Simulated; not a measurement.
**BeSe: what changed settings do**

All trials start from this input:

```yaml
crystal:
  lattice:
    - [0.0, 2.5839687382, 2.5839687382]
    - [2.5839687382, 0.0, 2.5839687382]
    - [2.5839687382, 2.5839687382, 0.0]
  atoms:
    - { symbol: Be, position: [0.0, 0.0, 0.0] }
    - { symbol: Se, position: [0.25, 0.25, 0.25] }
basis:
  ecutwfc: 420
kpoints:
  mp_grid: { grid: [6, 6, 6] }
hamiltonian:
  xc: pbe
scf:
  occupations: { method: gaussian, width: 0.1 }
output:
  forces: true
  stress: true
  eigenvalues: true
```

Command:

```bash
dft run input.yaml --threads 1 --pin off --max-ram 1331MiB --backend cpu --events-out ev --progress --plain --runs-dir out
```

The run converges in 7 SCF iterations on 16 irreducible k-points: pressure 0.47 GPa, gap on the sampled k-points 2.66 eV.

These settings were drawn at random to show what each does; none of the numbers is a converged property of the crystal. Each trial's input is given as a difference from the reference's; energies are extrapolated to zero smearing where there is one, and pressure is positive in compression.

Trial 1 (volume scaled):

```diff
 crystal:
   lattice:
-    - [0.0, 2.5839687382, 2.5839687382]
-    - [2.5839687382, 0.0, 2.5839687382]
-    - [2.5839687382, 2.5839687382, 0.0]
+    - [0.0, 2.7228008385, 2.7228008385]
+    - [2.7228008385, 0.0, 2.7228008385]
+    - [2.7228008385, 2.7228008385, 0.0]
 basis:
-  ecutwfc: 420
+  ecutwfc: 400
 kpoints:
+  band_path: { path: [VBM, CBM], npoints: 5 }
 scf:
+  max_iter: 40
```

The run converges in 6 SCF iterations on 16 irreducible k-points: energy 84.1 meV per atom above the reference, pressure -8.43 GPa, gap on the sampled k-points 2.94 eV. It warns that the cutoff lies under the recommended one, 420 eV for these potentials.

Trial 2 (one atom moved):

```diff
 crystal:
   atoms:
-    - { symbol: Be, position: [0.0, 0.0, 0.0] }
+    - { symbol: Be, position: [0.0096750397, -0.0096750397, 0.0096750397] }
 hamiltonian:
-  xc: pbe
+  xc: pbesol
 scf:
+  max_iter: 40
```

The run converges in 6 SCF iterations on 46 irreducible k-points: pressure -1.60 GPa, largest force 0.361 eV/Å, gap on the sampled k-points 2.36 eV.

Trial 3 (origin moved):

```diff
 crystal:
   atoms:
-    - { symbol: Be, position: [0.0, 0.0, 0.0] }
-    - { symbol: Se, position: [0.25, 0.25, 0.25] }
+    - { symbol: Be, position: [0.747, 0.222, 0.617] }
+    - { symbol: Se, position: [0.997, 0.472, 0.867] }
 basis:
-  ecutwfc: 420
+  ecutwfc: "30 Ry"
 kpoints:
-  mp_grid: { grid: [6, 6, 6] }
+  mp_grid: { grid: [4, 4, 4], shift: [0, 0, 0.5] }
 scf:
-  occupations: { method: gaussian, width: 0.1 }
+  occupations: { method: methfessel_paxton, width: 0.018 }
+  mixing: { beta: 0.13, preconditioner: kerker_dos }
+  initial_density: { chi_scale: 0, normalization: atom }
+  max_iter: 30
+  convergence: { dr2_threshold: "1e-11 eV" }
```

The run converges in 9 SCF iterations on 10 irreducible k-points: energy 1.89 meV per atom below the reference, pressure 0.44 GPa, largest force 0.038 eV/Å, gap on the sampled k-points 3.44 eV. It warns that the cutoff lies under the recommended one, 420 eV for these potentials; that the mesh lowers the symmetry.

Trial 4:

```diff
 kpoints:
-  mp_grid: { grid: [6, 6, 6] }
+  mp_grid: { grid: [2, 2, 2] }
 hamiltonian:
-  xc: pbe
+  xc: hf
 scf:
-  occupations: { method: gaussian, width: 0.1 }
+  occupations: { method: cold, width: 0.078 }
 output:
-  forces: true
-  stress: true
+  forces: false
+  stress: false
```

The run converges in 17 SCF iterations on 3 irreducible k-points: gap on the sampled k-points 10.21 eV.

Trial 5:

```diff
 basis:
+  ecutrho_ratio: 8
```

The run converges in 7 SCF iterations on 16 irreducible k-points: energy 0.01 meV per atom above the reference, pressure 0.47 GPa, gap on the sampled k-points 2.66 eV.

Trial 6:

```diff
 basis:
-  ecutwfc: 420
+  ecutwfc: "0.4 keV"
 kpoints:
-  mp_grid: { grid: [6, 6, 6] }
+  mp_grid: { grid: [4, 4, 4] }
+  band_path: { path: [[0, 0, 0], [0.5, 0, 0], [0.5, 0.5, 0.5]], npoints: 8 }
 hamiltonian:
-  xc: pbe
+  xc: revpbe
 scf:
-  occupations: { method: gaussian, width: 0.1 }
+  occupations: { method: fixed }
+  max_iter: 80
+magnetization:
+  spin_polarized: true
```

The program refuses the input:

```text
Error: YAML parse error: error: line 10 column 12: unknown unit factor `keV`
```

Next try, with these keys changed back:

```diff
 basis:
-  ecutwfc: "0.4 keV"
+  ecutwfc: 420
```

The run converges in 7 SCF iterations on 8 irreducible k-points: pressure 2.48 GPa, gap on the sampled k-points 2.73 eV, cell moment 0.00 μB. It warns that no starting moments were given.

Run times: 7 of the runs behind this (inputs of 2 atoms) took 2 to 7.8 s of wall time each (median 2.6 s), on one thread (processor not recorded). Among them: PBE single point (4 runs), 2 to 5.5 s each; revPBE single point, 2.6 s; PBEsol single point, 4.2 s. Each time covers all that its run computed. The program was a development build.
